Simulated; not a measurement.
Input and command of a plane-wave DFT calculation:

```yaml
crystal:
  lattice:
    - [3.749573, 0.0, 0.0]
    - [0.0, 3.749573, 0.0]
    - [0.0, 0.0, 3.022894]
  atoms:
    - { symbol: Ca, position: [0.0, 0.0, 0.5] }
    - { symbol: F, position: [-0.0266697035, 0.5, 0.0] }
    - { symbol: F, position: [0.4733302965, 0.0, 0.0] }
basis:
  ecutwfc: 500
kpoints:
  mp_grid: { grid: [6, 6, 8] }
hamiltonian:
  xc: r2scan
scf:
  occupations: { method: gaussian, width: 0.05 }
output:
  forces: true
  stress: true
  eigenvalues: true
  write_density: true
  write_potential: true
  elf: true
  volumetric_format: npy
```

```bash
dft run input.yaml --threads 1 --pin off --max-ram 2560MiB --backend cpu --events-out ev --progress --plain --runs-dir out
```

Processor: Intel(R) Xeon(R) Processor @ 2.50GHz (Skylake/Cascade Lake), 1 thread, on a host shared with other jobs.

Estimate time, memory and problem size.

About 24 s on 1 thread of Intel(R) Xeon(R) Processor @ 2.50GHz (Skylake/Cascade Lake) (shared host), peak memory 0.46 GiB. It solves 16 bands at 80 k points (the mesh reduced by symmetry) with about 1083 plane waves, in 6 SCF iterations.
